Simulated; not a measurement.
Input and command of a plane-wave DFT calculation:

```yaml
crystal:
  lattice:
    - [3.8854354559, 0.0, 0.0]
    - [0.0, 4.0017892636, 0.0]
    - [0.0, 0.0, 8.052437221]
  atoms:
    - { symbol: Ti, position: [-0.0033696641, 0.4931839074, 0.253593832] }
    - { symbol: Ti, position: [-0.0033696641, 0.4931839074, 0.7243672492] }
    - { symbol: Ti, position: [0.5235876485, 0.5477126481, 0.0771362159] }
    - { symbol: Al, position: [-0.0033696641, -0.0068160926, -0.0110194594] }
    - { symbol: Al, position: [-0.0033696641, -0.0068160926, 0.4889805406] }
    - { symbol: Al, position: [0.4966303359, 0.4931839074, 0.4889805406] }
    - { symbol: Al, position: [0.4966303359, -0.0068160926, 0.2306832803] }
    - { symbol: Al, position: [0.4966303359, -0.0068160926, 0.7472778009] }
basis:
  ecutwfc: 420
kpoints:
  mp_grid: { grid: [10, 8, 4] }
hamiltonian:
  xc: pbesol
scf:
  occupations: { method: gaussian, width: 0.15 }
output:
  forces: true
  stress: true
  eigenvalues: true
relax:
  adjacent_minimum: "off"
  f_tol: 0.01
  max_steps: 80
```

```bash
dft run input.yaml --threads 2 --pin off --max-ram 5120MiB --backend cpu --events-out ev --progress --plain --runs-dir out
```

Processor: Intel(R) Xeon(R) 6975P-C (Granite Rapids), 2 threads, on a host shared with other jobs.

**Question.** How long does it run, and how much memory does it take?

**Answer.** About 96 s on 2 threads of Intel(R) Xeon(R) 6975P-C (Granite Rapids) (shared host), peak memory 0.8 GiB. It solves 34 bands at 164 k points (the mesh reduced by symmetry) with about 2447 plane waves, in 36 SCF iterations over 6 ionic steps.
